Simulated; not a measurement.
# MgTl under strain

The calculation used DFT PBEsol, scalar-relativistic, plane waves, PAW. Settings: 420 eV cutoff, 14×14×14 k-mesh, Gaussian smearing of 0.10 eV, no spin polarisation.

Starting point, cell and atoms relaxed:

```
CELL_PARAMETERS angstrom
3.62248 0.00000 0.00000
0.00000 3.62248 0.00000
0.00000 0.00000 3.62248
ATOMIC_POSITIONS crystal
Mg 0.00000 0.00000 0.00000
Tl 0.50000 0.50000 0.50000
```

Deformation: all cell vectors scaled alike, the atoms relaxed, all within the symmetry that the strain leaves. Energies are extrapolated to zero smearing. On this cell's mesh the reference holds a stress of up to 0.26 GPa.

Spin–orbit coupling is left out, which can shift energies with elements as heavy as these.

```csv
strain (%),ΔE (meV/atom),a (Å),b (Å),c (Å)
-3.0,23.2,3.514,3.514,3.514
-2.0,9.1,3.550,3.550,3.550
-1.0,1.5,3.586,3.586,3.586
+0.0,0.0,3.622,3.622,3.622
+1.0,3.8,3.659,3.659,3.659
+2.0,12.3,3.695,3.695,3.695
+3.0,24.8,3.731,3.731,3.731
```

Problem. What stiffness (1/V) d²E/dε² at zero strain does a cubic fit over all points give?

Solution. A cubic fit gives (1/V) d²E/dε² = 360 GPa at zero strain (nine times the bulk modulus at fixed shape).

Timing: 7 of the runs behind this (PBEsol single point; inputs of 2 atoms) needed 1.5 to 2.4 s of wall time each (median 1.9 s), on one thread of AMD EPYC 9R45 (Zen 5) or Intel Xeon 6975P-C (Granite Rapids). The hosts were shared, so the times are rough. The program was a development build.
